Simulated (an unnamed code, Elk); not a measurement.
# Convergence of TaRu

```xyz
2
Lattice="3.0530 0.0000 0.0000 0.0000 3.0530 0.0000 0.0000 0.0000 3.3890" Properties=species:S:1:pos:R:3 pbc="T T T"
Ta    1.5265    1.5265    1.6945
Ru    0.0000    0.0000    0.0000
```

Atoms are numbered in the order listed.

The cell is COD entry 1523017, as deposited and not checked against the literature; nothing was relaxed.

Spin polarisation is left out, and whether a magnetic state lies lower isn't shown here.

Spin–orbit coupling is left out, though it moves levels of the heavy atoms by tenths of an eV or more.

Sphere radii of the base run: Ta 2.48, Ru 2.30 bohr.

Computed with Elk 11.2.3 with local patches, DFT, PBE, all-electron APW+lo, Dirac cores, scalar-relativistic bands.

Settings: a Γ-centred 9×9×9 k mesh, Fermi–Dirac smearing of 0.0272 eV, R·Kmax = 8 on the mean sphere radius, lmax = 10, no spin polarisation; the unnamed code's LAPW agrees with Elk's plain run of this crystal in finding no gap (where the two part, Elk's levels and gaps are left out). One setting is then changed at a time. Where lmaxapw falls under 7, lmaxo is cut to it too; an energy that falls with a smaller angular cutoff is a truncation error, not a better state.

```csv
lmaxapw,free energy less the base's (meV/atom),Ta1 1s below the Fermi level (eV),charge in the sphere of Ta1 (e),loops,basis size at Γ
10 (base),0.0,67276.18,70.737,18,191
4,-386,67276.17,70.730,18,191
5,-121,67276.18,70.734,21,191
6,?,67276.18,70.737,18,191
8,?,67276.18,70.737,18,191
12,0.5,67276.18,70.737,18,191
```

Q: Fill in "free energy less the base's (meV/atom)" for the row "6".

A: -45.7.

Q: What belongs in the row "8", column "free energy less the base's (meV/atom)"?

A: -8.0.

Wall time of the runs with 2 atoms in the input: unnamed code, 1.7 min. They ran on one thread of various Arm Neoverse and Intel Xeon processors (where recorded). The times give a sense of scale. Some hosts were shared with other jobs. The unnamed code was a development build.
